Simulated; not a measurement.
Runs of the program on PbSe (Clausthalite). The structure is cubic, space group Fm-3m (No. 225). The conventional cell has a = 6.121 Å, b = 6.121 Å, c = 6.121 Å, α = 90.00°, β = 90.00°, γ = 90.00°. Around Pb (site symmetry m-3m) lie 6 Se at 3.06 Å. Se (site symmetry m-3m) has 6 Pb at 3.06 Å as nearest neighbours.

```tsv
task	level	potentials or basis	cell	k mesh	cutoff (eV)	smearing	basis error allowed	mesh quality	gap on the mesh (eV)	pressure (GPa)	relaxed volume (Å³/atom)
single point	PBE	all-electron PAW datasets made for the crystal	as given	4 × 4 × 4	240	fermi-dirac 0.05 eV	-	coarse	0.29	(c)	-
relaxation of cell and atoms	RPBE+D3(BJ)	all-electron LAPW, scalar-relativistic	relaxed	8 × 8 × 8	-	fermi-dirac 0.05 eV	0.001 eV/atom	not flagged	0.48	0.0	23.69
single point	PBE	all-electron LAPW, scalar-relativistic	as given	5 × 5 × 5	163	fermi-dirac 0.06 eV	0.003 eV/atom	not flagged	-	(b)	-
relaxation of cell and atoms	RPBE	all-electron LAPW, scalar-relativistic	relaxed	8 × 8 × 8	-	fermi-dirac 0.05 eV	0.001 eV/atom	not flagged	0.63	0.0	(a)
band structure	PBEsol	all-electron LAPW, scalar-relativistic	as given	8 × 8 × 8	188	fermi-dirac 0.05 eV	0.001 eV/atom	not flagged	0.20	-0.5	-
```

Alike in all rows: no spin polarisation.

Problem. Estimate the missing entries.

Solution. (a) 31.21; (b) 2.3; (c) 2.4.

Caveats: some runs use coarse meshes; spin-orbit coupling is left out, which as a rule narrows the gap of such compounds by several tenths of an eV (some runs); the volume moved by over 15 % (some runs); the volume moved by -17 % from the deposited cell, more than functionals usually miss (some runs).

A k mesh can miss the band edges, and the runs leave out spin-orbit coupling on Pb, Se.

Not every run made on this cell is shown here.

Wall-clock times with 2 atoms in the input: PBE single point (2 runs), 2.4 to 3.4 s each; PBEsol band structure, 4.5 s; RPBE cell relaxation, 31 s; RPBE+D3(BJ) cell relaxation, 36 s. They ran on one thread of various AMD EPYC, Arm Neoverse and Intel Xeon processors. Launch command: `dft run input.yaml --threads 1 --pin off --max-ram 3072MiB --backend cpu --events-out ev --progress --plain --runs-dir out`. This isn't a like-for-like benchmark. The hosts were shared, so the times are rough. The program was a development build.
